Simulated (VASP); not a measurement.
Crystal: TaSe2.

```
Ta Se
1.0
     3.50985    0.00000    0.00000
    -1.75492    3.03962    0.00000
     0.00000    0.00000    6.59960
Ta Se
1 2
Direct
  0.00000 0.00000 0.00000
  0.33333 0.66667 0.24661
  0.66667 0.33333 0.75339
```

The cell is a database's computed one.

Program: VASP 6.6.1. Alike in all runs: potentials or basis VASP PAW PBE potentials, release 64 (Ta_pv, Se); no spin polarisation; cell as given; k mesh 9 × 9 × 4; cutoff (eV) 520.

**Question.** Order these runs on this cell by their pressure, lowest first.
A. level PBE; smearing gaussian 0.012 eV
B. level LAK; smearing fermi-dirac 0.05 eV
C. level revTPSS; smearing fermi-dirac 0.05 eV

**Answer.** C (-1.3 GPa), A (1.4 GPa), B (3.0 GPa).

Caveats: the PAW data sets were made with another functional, which shifts forces and pressure a little (some runs); this functional lacks dispersion, which binds the layers, so the pressure and a relaxed spacing across them are unreliable (some runs).

Run times: 3 timed runs behind this (inputs of 3 atoms) needed 46 s to 9.9 min of wall time each, on one MPI rank of Intel Xeon Platinum 8375C (Ice Lake) or Intel Xeon Platinum 8488C (Sapphire Rapids). The hosts were shared with other jobs.
